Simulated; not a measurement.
Calculated with an electronic-structure code: YSi2Os2, settings compared

Launch command:

```bash
dft run input.yaml --threads 1 --pin off --max-ram 2560MiB --backend cpu --events-out ev --progress --plain --runs-dir out
```

Input:

```yaml
crystal:
  lattice:
    - [0.0, 4.200911, 0.0]
    - [4.200911, 0.0, 0.0]
    - [2.100455, 2.100455, -4.922158]
  atoms:
    - { symbol: "Y", position: [0.0, 0.0, 0.0] }
    - { symbol: Os, position: [0.75, 0.25, 0.5] }
    - { symbol: Os, position: [0.25, 0.75, 0.5] }
    - { symbol: Si, position: [0.375, 0.375, 0.25] }
    - { symbol: Si, position: [0.625, 0.625, 0.75] }
  symmetry: { tolerance: 0.0003 }
kpoints:
  mp_grid: { grid: [5, 5, 5], shift: [0, 0, 0] }
magnetization:
  spin_polarized: false
scf:
  occupations: { method: methfessel_paxton, width: 0.0772 }
hamiltonian:
  pseudopotentials: { kind: paw }
  xc: r2scan
basis:
  ecutwfc: 500
output:
  forces: true
  stress: true
  eigenvalues: true
```

Origin of the cell: a database entry, scaled a little.

Output of this run (shortened):

```
SCF iter   1: F=—  HF=-27936.921368 eV  Δρ=1.52e-2  dr2=4.64e-1  dr2_τ=1.19e-1
SCF iter   2: F=—  HF=-27936.923978 eV  S|Δr|=    0.00e0  Δρ=5.04e-3  dr2=3.00e-2  dr2_τ=1.74e-2  defer=19
SCF iter   3: F=—  HF=-27936.926768 eV  S|Δr|=    0.00e0  Δρ=2.70e-3  dr2=1.00e-2  dr2_τ=3.55e-4  defer=19
SCF iter   4: F=—  HF=-27936.925931 eV  S|Δr|=    0.00e0  Δρ=6.04e-4  dr2=3.49e-4  dr2_τ=3.65e-5  defer=19
SCF iter   5: F=—  HF=-27936.925967 eV  S|Δr|=    0.00e0  Δρ=1.84e-4  dr2=8.29e-5  dr2_τ=4.88e-6  defer=19
SCF iter   6: F=—  HF=-27936.925965 eV  S|Δr|=    0.00e0  Δρ=5.12e-5  dr2=5.69e-6  dr2_τ=1.53e-7  defer=19
SCF iter   7: F=—  HF=-27936.925966 eV  S|Δr|=    0.00e0  Δρ=1.14e-5  dr2=2.17e-7  dr2_τ=2.13e-9  defer=19
SCF iter   8: F=-27936.925966 eV  HF=-27936.925966 eV  S|Δr|=    0.00e0  Δρ=3.41e-6  dr2=2.58e-8  dr2_τ=1.39e-9
SCF 1 converged in 8 iterations: F = -27936.925966 eV  dr2 = 2.58e-8
SCF converged after 8 iterations
Stability not checked: this state was not tested for a lower state beside it, because cold or Methfessel-Paxton smearing, or corrected tetrahedra, fill the levels in a way that the test cannot read (fill_not_monotonic; […]
Free energy (F): -27936.925966 eV
Harris-Foulkes:  -27936.925966 eV  (|F-HF|=7.94e-9)
Internal energy: -27936.923988 eV  (E = F + TS)
E sigma→0 (E₀):  -27936.925471 eV
Entropy (-TS):   -0.001978 eV (-0.396 meV/atom)
Fermi energy:    14.730975 eV
--- Per-component energies (eV) ---
  E_band       = -478.146767
  E_kinetic    = 1518.670671
  E_local      = -3640.656006  (includes V_loc(G=0)·N_el)
  E_nonlocal   = 94.081638
  E_hartree    = 1469.779367
  E_xc         = -779.683043
  E_vxc        = -954.599097  (∫ρ·V_xc dr)
  E_paw        = -21959.059404  (= ΣΔE_a)
  E_vpaw       = -488.776862  (= ΣTr[D̂ρ^β])
  E_aug_tail   = -0.000285  (compensation charges beyond the density's cutoff)
  E_vtau       = 53.582427  (kinetic-family band-sum trace: ∫τ·v_τ [+ j·A + Jᵃ·Aᵃ] dr)
  E_ewald      = -4638.980080
  E_core_change = -1.076845  (= ΣΔE_core)
  E_smearing   = -0.001978  (= −TS)
  Σ components = -27936.925966   (vs F -27936.925966, Δ=0.00e0)
--- Forces (eV/Å), atoms counted from 1 ---
  atom   1  Y     -0.000000     0.000000     0.000000
  atom   2  Os    -0.000000    -0.000000    -0.000000
  atom   3  Os     0.000000     0.000000     0.000000
  atom   4  Si    -0.000000    -0.000000    -1.213666
  atom   5  Si     0.000000     0.000000     1.213666
  max |Σ_I F_I| component: 1.95e-18 eV/Å
--- Stress (GPa, compression-positive) ---
       -8.871934       0.000000      -0.000000
        0.000000      -8.871934      -0.000000
       -0.000000      -0.000000      -9.009932
  P = ⅓ Tr σ = -8.9179 GPa (-89.179 kbar)
```

The same input was run again with these changes:

1. `kpoints.mp_grid.shift` [0, 0, 0] → [0.5, 0.5, 0.5]
2. `hamiltonian.dispersion` default → d4; `scf.lower_state_search` default → standard
3. `kpoints.mp_grid.grid` [5, 5, 5] → [4, 4, 4]; `hamiltonian.dispersion` default → d4
4. `magnetization` { spin_polarized: false } → { spin_polarized: true, initial_magnetization: 15 }; `scf.max_iter` default → 75; typed moments: none

```json
{"run": "base", "end": "converged", "SCF iterations": "8", "P (GPa)": "-8.92", "max force component (eV/Å)": "1.214", "moment (μB)": "–", "ΔE(σ→0) (meV/atom)": "0"}
{"run": "1", "end": "converged", "SCF iterations": "8", "P (GPa)": "-8.95", "max force component (eV/Å)": "1.016", "moment (μB)": "–", "ΔE(σ→0) (meV/atom)": "0.97"}
{"run": "2", "end": "converged", "SCF iterations": "8", "P (GPa)": "-10.20", "max force component (eV/Å)": "1.210", "moment (μB)": "–", "ΔE(σ→0) (meV/atom)": "–"}
{"run": "3", "end": "converged", "SCF iterations": "8", "P (GPa)": "-10.35", "max force component (eV/Å)": "1.145", "moment (μB)": "–", "ΔE(σ→0) (meV/atom)": "–"}
{"run": "4", "end": "converged", "SCF iterations": "22", "P (GPa)": "-8.92", "max force component (eV/Å)": "1.214", "moment (μB)": "0.00", "ΔE(σ→0) (meV/atom)": "0.00"}
```

Energies are compared only where functional, datasets, charge and starting cell are the same.

Not properties of the system: run 3 (too coarse or loose: `kpoints.mp_grid.grid` = [4, 4, 4]).

Caveats of the base run: no moments, though an odd count or open d shells may carry them; no spin-orbit coupling, though heavy elements are present; the k mesh is coarse if the cell is a metal.

Run 1: the k mesh keeps only part of the crystal's symmetry.
Run 4: a starting moment was lost; typed moments were cut to what the open shells hold.

Time of the base run: 8.4 s on 1 thread of Arm Neoverse V2 (shared host), peak memory 0.64 GiB, from the program's own first density.
